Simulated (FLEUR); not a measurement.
# MoPt2 (Immm) in FLEUR: further runs

The runs below take MoPt2 through band structure, equation of state, with LDA.

All numbers are computed with FLEUR MaX-R8.1 (later development tree); they aren't measurements. Logs are shortened: lines on timing, memory, paths and dates and some standing lists are left out, and cuts for length are marked.

## Step 1: The structure

It takes space group Immm (No. 71, orthorhombic). The conventional cell has a = 2.748 Å, b = 3.915 Å, c = 8.238 Å, α = 90.00°, β = 90.00°, γ = 90.00°. Pt (site symmetry mm2) has 3 Pt at 2.42 to 2.75 Å and 4 Mo at 2.68 Å as nearest neighbours. Mo (site symmetry mmm) is surrounded by 10 Pt at 2.68 to 2.91 Å and 2 Mo at 2.75 Å.

## Step 2: Band structure, LDA

The input, inp.xml:

```xml
<?xml version="1.0" encoding="UTF-8" standalone="no"?>
<fleurInput fleurInputVersion="0.39">
   <comment>
      MoPt2                                                                                               
   </comment>
   <calculationSetup>
      <cutoffs Kmax="4.62" Gmax="14.3" GmaxXC="14.3" numbands="0"/>
      <scfLoop itmax="60" minDistance="0.00001" maxIterBroyd="15" imix="Anderson" alpha="0.05" precondParam="0.0" spinf="2.0" sdNocoIR="T"/>
      <coreElectrons ctail="T" frcor="F" kcrel="0" coretail_lmax="0"/>
      <xcFunctional name="vwn" relativisticCorrections="F"/>
      <magnetism jspins="1"/>
      <soc l_soc="F" theta="0.0" phi="0.0" spav="F"/>
      <expertModes spex="0" secvar="F"/>
      <geometryOptimization l_f="F" forcealpha="1.0" forcemix="BFGS" epsdisp="0.00001" epsforce="0.00001"/>
      <ldaU l_linMix="F" mixParam="0.05" spinf="1.0"/>
   </calculationSetup>
   <cell>
      <bzIntegration valenceElectrons="50.0" mode="hist" fermiSmearingEnergy="0.00183747">
         <kPointListSelection listName="default-1"/>
         <!-- k-points included here -->
         <xi:include xmlns:xi="http://www.w3.org/2001/XInclude" href="kpts.xml"> </xi:include>
      </bzIntegration>
      <!-- symmetry operations included here -->
      <xi:include xmlns:xi="http://www.w3.org/2001/XInclude" href="sym.xml"> </xi:include>
      <bulkLattice scale="1.0">
[... 35 lines left out ...]
         <energyParameters s="5" p="5" d="4" f="4"/>
         <lo type="SCLO" l="0" n="4" eDeriv="0"/>
         <lo type="SCLO" l="1" n="4" eDeriv="0"/>
         <lo type="SCLO" l="1" n="4" eDeriv="1"/>
         <lo type="SCLO" l="2" n="4" eDeriv="2"/>
         <lo type="SCLO" l="3" n="4" eDeriv="2"/>
      </species>
   </atomSpecies>
   <atomGroups>
      <atomGroup species="Platinum (Pt)">
         <relPos label="                   1">.3530000000 .3530000000 .0000000000</relPos>
         <relPos label="                   2">-.3530000000 -.3530000000 .0000000000</relPos>
         <force calculate="T" relaxXYZ="TTT"/>
      </atomGroup>
      <atomGroup species="Molybdenum (Mo)">
         <relPos label="                   3">.0000000000 .0000000000 .0000000000</relPos>
         <force calculate="T" relaxXYZ="TTT"/>
      </atomGroup>
   </atomGroups>
   <output dos="F" band="F" slice="F">
      <checks vchk="F" cdinf="F"/>
      <bandDOS minEnergy="-.5*Htr" maxEnergy="0.5*Htr" sigma="0.015" storeEVData="T"/>
      <vacuumDOS vacdos="F" integ="F" star="F" nstars="0" locx1="0.0" locy1="0.0" locx2="0.0" locy2="0.0" nstm="0" tworkf="0.0"/>
      <unfoldingBand unfoldBand="F" supercellX="1" supercellY="1" supercellZ="1"/>
      <plotting iplot="0" polar="F">
         <plot TwoD="T" vec1="  1.0  0.0  0.0" vec2="  0.0  1.0  0.0" vec3="  0.0  0.0  1.0" zero="  0.0  0.0  0.0" file="plot"/>
      </plotting>
      <chargeDensitySlicing numkpt="0" minEigenval="0.0" maxEigenval="0.0" nnne="0" pallst="F"/>
      <specialOutput eonly="F"/>
      <moessbauerParams electricFieldGradient="T" isomerShift="T" coreHyperfine="T" valenceHyperfine="T"/>
      <magneticCircularDichroism mcd="F" energyLo="-10.0" energyUp="0.0"/>
   </output>
  <!-- We include the file relax.xml here to enable relaxations (see documentation) -->
  <xi:include xmlns:xi="http://www.w3.org/2001/XInclude" href="relax.xml"> <xi:fallback/> </xi:include>
</fleurInput>
```

The input, crystal.txt:

```
MoPt2
&input cartesian=F /
-1.3740000000  1.9575000000  4.1190000000
1.3740000000  -1.9575000000  4.1190000000
1.3740000000  1.9575000000  -4.1190000000
1.8897261246
1.0 1.0 1.0

3
78 0.3530000000  0.3530000000  0.0000000000
78 0.6470000000  0.6470000000  0.0000000000
42 0.0000000000  0.0000000000  0.0000000000

&kpt div1=12 div2=12 div3=12 gamma=T /
```

The input, inp.xml (bands):

```
<?xml version="1.0" encoding="UTF-8" standalone="no"?>
<fleurInput fleurInputVersion="0.39">
   <comment>
      MoPt2                                                                                               
   </comment>
   <calculationSetup>
      <cutoffs Kmax="4.62" Gmax="14.3" GmaxXC="14.3" numbands="0"/>
      <scfLoop itmax="60" minDistance="0.00001" maxIterBroyd="15" imix="Anderson" alpha="0.05" precondParam="0.0" spinf="2.0" sdNocoIR="T"/>
      <coreElectrons ctail="T" frcor="F" kcrel="0" coretail_lmax="0"/>
      <xcFunctional name="vwn" relativisticCorrections="F"/>
      <magnetism jspins="1"/>
      <soc l_soc="F" theta="0.0" phi="0.0" spav="F"/>
      <expertModes spex="0" secvar="F"/>
      <geometryOptimization l_f="F" forcealpha="1.0" forcemix="BFGS" epsdisp="0.00001" epsforce="0.00001"/>
      <ldaU l_linMix="F" mixParam="0.05" spinf="1.0"/>
   </calculationSetup>
   <cell>
      <bzIntegration valenceElectrons="50.0" mode="hist" fermiSmearingEnergy="0.00183747">
         <kPointListSelection listName="path-1"/>
         <!-- k-points included here -->
         <xi:include xmlns:xi="http://www.w3.org/2001/XInclude" href="kpts.xml"> </xi:include>
      </bzIntegration>
      <!-- symmetry operations included here -->
      <xi:include xmlns:xi="http://www.w3.org/2001/XInclude" href="sym.xml"> </xi:include>
      <bulkLattice scale="1.0">
[... 35 lines left out ...]
         <energyParameters s="5" p="5" d="4" f="4"/>
         <lo type="SCLO" l="0" n="4" eDeriv="0"/>
         <lo type="SCLO" l="1" n="4" eDeriv="0"/>
         <lo type="SCLO" l="1" n="4" eDeriv="1"/>
         <lo type="SCLO" l="2" n="4" eDeriv="2"/>
         <lo type="SCLO" l="3" n="4" eDeriv="2"/>
      </species>
   </atomSpecies>
   <atomGroups>
      <atomGroup species="Platinum (Pt)">
         <relPos label="                   1">.3530000000 .3530000000 .0000000000</relPos>
         <relPos label="                   2">-.3530000000 -.3530000000 .0000000000</relPos>
         <force calculate="T" relaxXYZ="TTT"/>
      </atomGroup>
      <atomGroup species="Molybdenum (Mo)">
         <relPos label="                   3">.0000000000 .0000000000 .0000000000</relPos>
         <force calculate="T" relaxXYZ="TTT"/>
      </atomGroup>
   </atomGroups>
   <output dos="F" band="T" slice="F">
      <checks vchk="F" cdinf="F"/>
      <bandDOS minEnergy="-.5*Htr" maxEnergy="0.5*Htr" sigma="0.015" storeEVData="T"/>
      <vacuumDOS vacdos="F" integ="F" star="F" nstars="0" locx1="0.0" locy1="0.0" locx2="0.0" locy2="0.0" nstm="0" tworkf="0.0"/>
      <unfoldingBand unfoldBand="F" supercellX="1" supercellY="1" supercellZ="1"/>
      <plotting iplot="0" polar="F">
         <plot TwoD="T" vec1="  1.0  0.0  0.0" vec2="  0.0  1.0  0.0" vec3="  0.0  0.0  1.0" zero="  0.0  0.0  0.0" file="plot"/>
      </plotting>
      <chargeDensitySlicing numkpt="0" minEigenval="0.0" maxEigenval="0.0" nnne="0" pallst="F"/>
      <specialOutput eonly="F"/>
      <moessbauerParams electricFieldGradient="T" isomerShift="T" coreHyperfine="T" valenceHyperfine="T"/>
      <magneticCircularDichroism mcd="F" energyLo="-10.0" energyUp="0.0"/>
   </output>
  <!-- We include the file relax.xml here to enable relaxations (see documentation) -->
  <xi:include xmlns:xi="http://www.w3.org/2001/XInclude" href="relax.xml"> <xi:fallback/> </xi:include>
</fleurInput>
```

Potentials or basis: all-electron, FLAPW.

On the command line:

```
$ inpgen -f crystal.txt -profile fastHighL
$ # inp.xml edited to the form shown
$ fleur_MPI
$ fleur_MPI   # second run, on inp.xml (bands)
```

Log:

```text
Welcome to FLEUR        (www.flapw.de)
      MaX-Release 8.1          (www.max-centre.eu)

 ========== k-point set info ==========
 Selected k-point list: default-1
 k-point list type: mesh
 12 x 12 x 12
 Number of k points: 280

 ------------Calculation Setup---------------------------
 Number of MPI-tasks      :            1
 Number of PE/node        :            1
 Number of OMP-threads    :            1
 Most efficient MPI parallelization for:
           1           2           4           5           7           8          10          14          20          28          35          40          56          70         140         280
 Additional eigenvalue parallelization possible
 Number of basis functions:          618
 Approximate size of matrices (H+S) per k-point:         0.006 GB
 --------------------------------------------------------
 Iteration:     1   Distance:      19.53738417 me/bohr^3
 Iteration:     2   Distance:      17.38296886 me/bohr^3
 Iteration:     3   Distance:       8.21571016 me/bohr^3
 Iteration:     4   Distance:       5.29142479 me/bohr^3
 Iteration:     5   Distance:       2.97514584 me/bohr^3
 Iteration:     6   Distance:       1.67047431 me/bohr^3
 Iteration:     7   Distance:       1.37676087 me/bohr^3
 Iteration:     8   Distance:       0.27954636 me/bohr^3
 Iteration:     9   Distance:       0.15826317 me/bohr^3
 Iteration:    10   Distance:       0.12176007 me/bohr^3
 Iteration:    11   Distance:       0.02100514 me/bohr^3
 Iteration:    12   Distance:       0.02226738 me/bohr^3
 Iteration:    13   Distance:       0.00241497 me/bohr^3
 Iteration:    14   Distance:       0.00115670 me/bohr^3
 Iteration:    15   Distance:       0.00021571 me/bohr^3
 Iteration:    16   Distance:       0.00019794 me/bohr^3
 Iteration:    17   Distance:       0.00011472 me/bohr^3
 Iteration:    18   Distance:       0.00005144 me/bohr^3
 Iteration:    19   Distance:       0.00001895 me/bohr^3
 Iteration:    20   Distance:       0.00000301 me/bohr^3

 ********************************************************************
 Run finished successfully
 Stop message:
   all done
 ********************************************************************
```

Wall time 12 min (1 thread of Arm Neoverse V2, shared host); peak memory 0.13 GiB.

Results:

```
Free energy                                           : -1113447.7475 eV
Band gap along the path                               : none (metal or under the smearing width)
Valence electrons inside the program's atomic spheres : Pt 15.10; Mo 11.96 (radii Pt 2.12, Mo 2.4 bohr)
```

Levels at the corners of the path, in eV from the Fermi level:
```tsv
point	band 22	band 23	band 24	band 25	band 26	band 27	band 28	band 29
Γ	-2.93	-2.03	-1.72	-1.55	-0.80	1.01	2.34	5.06
X	-0.96	-0.95	0.27	0.45	0.71	1.66	2.03	2.24
L	-1.64	-1.40	-0.34	-0.21	0.60	1.31	3.27	4.61
T	-2.44	-0.57	-0.25	-0.18	0.37	0.63	3.03	4.91
W	-2.59	-1.70	-1.61	0.13	0.98	2.97	3.09	3.74
R	-1.61	0.24	0.53	0.64	1.79	1.94	2.49	2.52
X1	-0.96	-0.95	0.27	0.45	0.71	1.66	2.03	2.24
Z	-2.72	-1.76	-1.23	-0.71	1.18	1.18	1.69	2.13
Γ	-2.93	-2.03	-1.72	-1.55	-0.80	1.01	2.34	5.06
Y	-2.65	-2.08	-1.76	-1.27	-0.81	0.87	1.38	1.54
S	-2.61	-2.47	-1.78	-0.93	0.25	1.18	1.71	1.85
W	-2.59	-1.70	-1.61	0.13	0.98	2.97	3.09	3.74
L1	-1.64	-1.40	-0.34	-0.21	0.60	1.31	3.27	4.61
Y	-2.65	-2.08	-1.76	-1.27	-0.81	0.87	1.38	1.54
Y1	-2.65	-2.08	-1.76	-1.27	-0.81	0.87	1.38	1.54
Z	-2.72	-1.76	-1.23	-0.71	1.18	1.18	1.69	2.13
```

Core levels (eV from the Fermi level):
```csv
atom,levels
1 Pt,"1s1/2 -78249.3, 2s1/2 -13735.1, 2p1/2 -13166.8, 2p3/2 -11439.4, 3s1/2 -3223.6, 3p1/2 -2968.3, 3p3/2 -2588.6, 4s1/2 -690.0, 3d3/2 -2162.5, 3d5/2 -2080.6, 4p1/2 -581.7, 4p3/2 -491.0, 4d3/2 -313.5, 4d5/2 -296.7, 4f5/2 -69.6, 4f7/2 -66.1"
2 Pt,"1s1/2 -78249.3, 2s1/2 -13735.1, 2p1/2 -13166.8, 2p3/2 -11439.4, 3s1/2 -3223.6, 3p1/2 -2968.3, 3p3/2 -2588.6, 4s1/2 -690.0, 3d3/2 -2162.5, 3d5/2 -2080.6, 4p1/2 -581.7, 4p3/2 -491.0, 4d3/2 -313.5, 4d5/2 -296.7, 4f5/2 -69.6, 4f7/2 -66.1"
3 Mo,"1s1/2 -19782.6, 2s1/2 -2791.7, 2p1/2 -2569.8, 2p3/2 -2463.4, 3s1/2 -472.2, 3p1/2 -387.7, 3p3/2 -370.1, 3d3/2 -220.2, 3d5/2 -216.9"
```

Caveat: spin-orbit coupling is left out, which moves the levels of the heavy elements.

## Step 3: Equation of state, LDA, 13.89 Å³/atom (volume scaled by 0.94)

Changes to inp.xml since step 2:

```diff
@@ -6,3 +6,3 @@
    <calculationSetup>
-      <cutoffs Kmax="4.62" Gmax="14.3" GmaxXC="14.3" numbands="0"/>
+      <cutoffs Kmax="4.76" Gmax="14.7" GmaxXC="14.7" numbands="0"/>
       <scfLoop itmax="60" minDistance="0.00001" maxIterBroyd="15" imix="Anderson" alpha="0.05" precondParam="0.0" spinf="2.0" sdNocoIR="T"/>
@@ -24,3 +24,3 @@
       <xi:include xmlns:xi="http://www.w3.org/2001/XInclude" href="sym.xml"> </xi:include>
-      <bulkLattice scale="1.0">
+      <bulkLattice scale="0.9795861087">
          <bravaisMatrix>
@@ -34,3 +34,3 @@
       <species name="Platinum (Pt)" element="Pt" atomicNumber="78">
-         <mtSphere radius="2.12" gridPoints="701" logIncrement="0.019"/>
+         <mtSphere radius="2.06" gridPoints="701" logIncrement="0.019"/>
          <atomicCutoffs lmax="8" lnonsphr="8"/>
@@ -51,3 +51,3 @@
       <species name="Molybdenum (Mo)" element="Mo" atomicNumber="42">
-         <mtSphere radius="2.4" gridPoints="793" logIncrement="0.016"/>
+         <mtSphere radius="2.33" gridPoints="793" logIncrement="0.016"/>
          <atomicCutoffs lmax="10" lnonsphr="10"/>
```

Potentials or basis: all-electron, FLAPW.

On the command line:

```
$ inpgen -f crystal.txt -profile fastHighL
$ # inp.xml edited to the form shown
$ fleur_MPI
```

Log:

```text
Welcome to FLEUR        (www.flapw.de)
      MaX-Release 8.1          (www.max-centre.eu)

 ========== k-point set info ==========
 Selected k-point list: default-1
 k-point list type: mesh
 12 x 12 x 12
 Number of k points: 280

 ------------Calculation Setup---------------------------
 Number of MPI-tasks      :            1
 Number of PE/node        :            1
 Number of OMP-threads    :            1
 Most efficient MPI parallelization for:
           1           2           4           5           7           8          10          14          20          28          35          40          56          70         140         280
 Additional eigenvalue parallelization possible
 Number of basis functions:          637
 Approximate size of matrices (H+S) per k-point:         0.006 GB
 --------------------------------------------------------
 Iteration:     1   Distance:      21.17101972 me/bohr^3
 Iteration:     2   Distance:      18.75278047 me/bohr^3
 Iteration:     3   Distance:       9.68201052 me/bohr^3
 Iteration:     4   Distance:       5.52222489 me/bohr^3
 Iteration:     5   Distance:       4.12785259 me/bohr^3
 Iteration:     6   Distance:       1.75854489 me/bohr^3
 Iteration:     7   Distance:       2.62279606 me/bohr^3
 Iteration:     8   Distance:       0.29734699 me/bohr^3
 Iteration:     9   Distance:       0.15983385 me/bohr^3
 Iteration:    10   Distance:       0.11324297 me/bohr^3
 Iteration:    11   Distance:       0.02087730 me/bohr^3
 Iteration:    12   Distance:       0.01922919 me/bohr^3
 Iteration:    13   Distance:       0.00247792 me/bohr^3
 Iteration:    14   Distance:       0.00058215 me/bohr^3
 Iteration:    15   Distance:       0.00023124 me/bohr^3
 Iteration:    16   Distance:       0.00021534 me/bohr^3
 Iteration:    17   Distance:       0.00008499 me/bohr^3
 Iteration:    18   Distance:       0.00006758 me/bohr^3
 Iteration:    19   Distance:       0.00001710 me/bohr^3
 Iteration:    20   Distance:       0.00000367 me/bohr^3

 ********************************************************************
 Run finished successfully
 Stop message:
   all done
 ********************************************************************
```

It took 12 min on 1 thread of Arm Neoverse V2, shared host; peak memory 0.13 GiB.

Results:

* Free energy: -1113447.4574 eV
* Band gap on the k mesh: none (metal or under the smearing width)
* Valence electrons inside the program's atomic spheres: Pt 14.87; Mo 11.84 (radii Pt 2.06, Mo 2.33 bohr)

## Step 4: Equation of state, LDA, 14.18 Å³/atom (volume scaled by 0.96)

Changes to inp.xml since step 3:

```diff
@@ -24,3 +24,3 @@
       <xi:include xmlns:xi="http://www.w3.org/2001/XInclude" href="sym.xml"> </xi:include>
-      <bulkLattice scale="0.9795861087">
+      <bulkLattice scale="0.9864848297">
          <bravaisMatrix>
```

On the command line:

```
$ inpgen -f crystal.txt -profile fastHighL
$ # inp.xml edited to the form shown
$ fleur_MPI
```

Run time: 13 min. Hardware: 1 thread of Arm Neoverse V2, shared host; peak memory 0.14 GiB.

The run converged. Its results:

```yaml
Free_energy: -1113447.5978 eV
Band_gap_on_the_k_mesh: none (metal or under the smearing width)
Valence_electrons_inside_the_program's_atomic_spheres: Pt 14.85; Mo 11.80 (radii Pt 2.06, Mo 2.33 bohr)
```

## Step 5: Equation of state, LDA, 14.77 Å³/atom

Changes to inp.xml since step 4:

```diff
@@ -24,3 +24,3 @@
       <xi:include xmlns:xi="http://www.w3.org/2001/XInclude" href="sym.xml"> </xi:include>
-      <bulkLattice scale="0.9864848297">
+      <bulkLattice scale="1.0000000000">
          <bravaisMatrix>
```

On the command line:

```
$ inpgen -f crystal.txt -profile fastHighL
$ # inp.xml edited to the form shown
$ fleur_MPI
```

It took 13 min on 1 thread of Arm Neoverse V2, shared host; peak memory 0.14 GiB.

Results (log left out):

```yaml
Free_energy: -1113447.7434 eV
Band_gap_on_the_k_mesh: none (metal or under the smearing width)
Valence_electrons_inside_the_program's_atomic_spheres: Pt 14.82; Mo 11.71 (radii Pt 2.06, Mo 2.33 bohr)
```

## Step 6: Equation of state, LDA, 15.36 Å³/atom (volume scaled by 1.04)

Changes to inp.xml since step 5:

```diff
@@ -24,3 +24,3 @@
       <xi:include xmlns:xi="http://www.w3.org/2001/XInclude" href="sym.xml"> </xi:include>
-      <bulkLattice scale="1.0000000000">
+      <bulkLattice scale="1.0131594038">
          <bravaisMatrix>
```

Potentials or basis: all-electron, FLAPW.

On the command line:

```
$ inpgen -f crystal.txt -profile fastHighL
$ # inp.xml edited to the form shown
$ fleur_MPI
```

Wall time 15 min (1 thread of Arm Neoverse V2, shared host); peak memory 0.14 GiB.

It converged, with:

- Free energy: -1113447.7404 eV
- Band gap on the k mesh: none (metal or under the smearing width)
- Valence electrons inside the program's atomic spheres: Pt 14.79; Mo 11.63 (radii Pt 2.06, Mo 2.33 bohr)

## Step 7: Equation of state, LDA, 15.66 Å³/atom (volume scaled by 1.06)

Changes to inp.xml since step 6:

```diff
@@ -24,3 +24,3 @@
       <xi:include xmlns:xi="http://www.w3.org/2001/XInclude" href="sym.xml"> </xi:include>
-      <bulkLattice scale="1.0131594038">
+      <bulkLattice scale="1.0196128224">
          <bravaisMatrix>
```

On the command line:

```
$ inpgen -f crystal.txt -profile fastHighL
$ # inp.xml edited to the form shown
$ fleur_MPI
```

It took 15 min on 1 thread of Arm Neoverse V2, shared host; peak memory 0.14 GiB.

The run converged. Its results:

```
Free energy                                           : -1113447.6932 eV
Band gap on the k mesh                                : none (metal or under the smearing width)
Valence electrons inside the program's atomic spheres : Pt 14.77; Mo 11.60 (radii Pt 2.06, Mo 2.33 bohr)
```

## Step 8: Equation of state, LDA

Potentials or basis: all-electron, FLAPW.

This step only gathers the single runs of the series.

What came out:

| Quantity | Value |
| --- | --- |
| Equilibrium volume | 15.05 Å³/atom |
| Bulk modulus at fixed shape and positions | 305 GPa |
| Pressure derivative of the bulk modulus | 4.9 (rough: it moves with the points fitted) |

Energy against volume, from the lowest point:
```tsv
volume (Å³/atom)	energy (meV/atom)
13.885	95.33
14.180	48.55
14.771	0.00
15.362	0.99
15.658	16.75
```

Caveat: the cell was scaled at fixed shape and fractional positions, which overstates the stiffness of a crystal with free parameters, most of all of layers and chains. The run has no spin-orbit coupling, so splittings on Pt are missing.
